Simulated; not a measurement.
Crystal: ThSb.

```
CELL_PARAMETERS angstrom
0.00000 3.15900 3.15900
3.15900 0.00000 3.15900
3.15900 3.15900 0.00000
ATOMIC_POSITIONS crystal
Th 0.00000 0.00000 0.00000
Sb 0.50000 0.50000 0.50000
```

Base run:

| Quantity | Value |
| --- | --- |
| Program | unnamed code |
| Functional | LDA |
| Potentials or basis | all-electron LAPW, scalar-relativistic |
| Cutoff | 178 eV (chosen from the basis error) |
| Basis error allowed | 0.001 eV/atom |
| k mesh | 7 × 7 × 7 |
| Occupations | gaussian, width 0.02 eV |
| Spin | no spin polarisation |

Its results: band gap on the k mesh none (metal or under the smearing width); pressure -2.4 GPa.

Problem. The run is repeated on the same cell with these changes: functional from LDA to RPBE; occupations from gaussian, width 0.02 eV to gaussian, width 0.05 eV. What comes out?

Solution. Band gap on the k mesh none (metal or under the smearing width); pressure 3.6 GPa.

Caveats: spin-orbit coupling is left out, which moves the levels of the heavy elements.

Wall times with 2 atoms in the input: LDA single point, 3.7 s; RPBE single point, 4.7 s. They ran on 2 threads of Intel Xeon Platinum 8375C (Ice Lake). This isn't a like-for-like benchmark. The hosts were shared, and the program was a development build.
